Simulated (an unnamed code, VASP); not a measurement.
Two plane-wave programs on CuO

```
Cu O
1.0
     0.00000    2.26137    2.26137
     2.26137    0.00000    2.26137
     2.26137    2.26137    0.00000
Cu O
1 1
Direct
  0.00000 0.00000 0.00000
  0.75000 0.75000 0.75000
```

Alike in both runs: functional PBE; k mesh 16 × 16 × 16; occupations gaussian, width 0.1 eV; no spin polarisation.

The unnamed code relaxed the structure, and its values are those at the end. VASP's run is a single point on that final structure, the one shown.

```csv
,VASP,unnamed code
version,VASP 6.6.1,unnamed code
potentials or method,"VASP PAW PBE potentials, release 64 (Cu, O)","scalar-relativistic, plane waves, PAW"
plane-wave cutoff (eV),520,420
valence electrons in the cell,17,25
```

```csv
,VASP,unnamed code,unnamed code less VASP
gap on the k mesh at the Fermi level (eV),none,none,-
pressure (GPa),0.7,0.1,-0.66
```

A gap of «none» marks a metal or a gap that the smearing closes. The functional is the same, so the differences come from potentials, cutoffs and numerics. The two sets of potentials don't hold the same shells in valence.

Caveats: an odd number of electrons without spin polarisation forces a metal; a magnetic or distorted state may lie lower; the run has no spin polarisation; semilocal functionals often make such compounds metallic where correlation or magnetic order opens a gap, which also shifts bond lengths.
